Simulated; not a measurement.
SrCa under pressure: fit and missing row

SrCa, R-3m, a = 4.095 Å, c = 19.944 Å. The structure is a Materials Project entry; whether it is the stable form wasn't checked. The program: PBE, PAW, 420 eV, Γ-centred 12×12×12 mesh on 2 atoms, Gaussian smearing 0.10 eV; no spin polarisation. Cell and atoms are relaxed at each pressure, and no other structure is tried, so the rows at high pressure may lie past a change of phase.

```tsv
V (Å³/atom)	P (GPa)
14.127	?
18.633	50.01
24.783	25.01
31.305	11.98
39.131	4.04
45.122	1.03
48.275	0.01
52.318	-0.96
```

Problem. Take V0 = 48.275 Å³/atom, count pressures from its P0 = 0.01 GPa, fit the third-order Birch–Murnaghan form to the other rows, and predict the missing pressure.

Solution. With the Eulerian strain f = ½[(V0/V)^(2/3) − 1] and y = (P − P0)/[3f(1 + 2f)^(5/2)], the form is the line y = B0 + 1.5 B0 (B0′ − 4) f. Rows (f, y): 0.44318, 7.69; 0.27986, 9.80; 0.16738, 11.58; 0.07514, 12.60; 0.02303, 13.19; -0.02610, 14.17. Means f = 0.1604, y = 11.505; Σ(Δf)² = 0.1552, ΣΔfΔy = -2.104; the slope is their ratio. y = 13.68 − 13.55 f GPa, so B0 = 13.7 GPa and B0′ = 4 + 2 × (-13.55)/(3 × 13.68) = 3.34. At V = 14.127, f = 0.63436, y = 5.084 and P = 75.03 GPa. The run gave 90.00 GPa, so the fit is 14.97 GPa too low, 16 % of the span of the series, against an rms of 0.13 GPa on the fitted rows. The row lies outside the fitted range. A fourth-order term fitted to the same rows gives P = 75.92 GPa at this row's volume (the line 75.03, the run 90.00), no gain. Also, this row ran on the mesh 18×18×18, its neighbour on 15×15×15, which can shift it a little.

The mesh isn't the same in all rows (12×12×12, 15×15×15, 18×18×18).

Time and hardware: 8 of the runs behind this (inputs of 2 atoms) took 20 to 53 s of wall time each (median 26 s), on one thread (processor not recorded). Among them: PBE cell relaxation, 53 s. The program was a development build.
